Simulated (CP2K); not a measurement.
Crystal: AsP.

```
As P
1.0
     3.94856    0.00000    0.00000
     2.22880    3.25939    0.00000
     2.22880    1.17599    3.03984
As P
1 1
Cartesian
  6.4940 3.4264 2.3483
  1.9122 1.0089 0.6915
```

The cell comes from a database or a generator and needn't be the stable form of this composition.

Base run:

- Program: CP2K 2026.2
- Functional: PBEsol
- Potentials or basis: POTENTIAL_UZH As GTH-PBE-q5, P GTH-PBE-q5; TZVP-MOLOPT-PBE-GTH basis
- Density cutoff: 6123 eV
- k mesh: 9 × 9 × 9
- Occupations: gaussian, width 0.02 eV
- Spin: no spin polarisation

Its results: band gap on the k mesh none (metal or under the smearing width); pressure -1.8 GPa; largest force 0.182 eV/Å.

Question: The run is repeated on the same cell with these changes: functional from PBEsol to PBE; occupations from gaussian, width 0.02 eV to gaussian, width 0.05 eV. What comes out?

Answer: Band gap on the k mesh 0.01 eV, indirect (least direct gap 0.61 eV); pressure 0.3 GPa; largest force 0.061 eV/Å.

Caveats: the basis of atomic orbitals isn't converged, which shifts pressures, moduli and gaps; the potentials were made for another functional, which shifts forces and pressure (some runs); an odd mesh through Γ misses points on the zone boundary, where band edges often lie (some runs).

Wall times with 2 atoms in the input: PBE single point, 23 s; PBEsol single point, 26 s. They ran on one thread of Intel Xeon 6975P-C (Granite Rapids). Launch command: `OMP_NUM_THREADS=1 cp2k.psmp -i asp_scf.inp -o asp_scf.out`. This isn't a like-for-like benchmark. The hosts were shared with other jobs, which can slow a run.
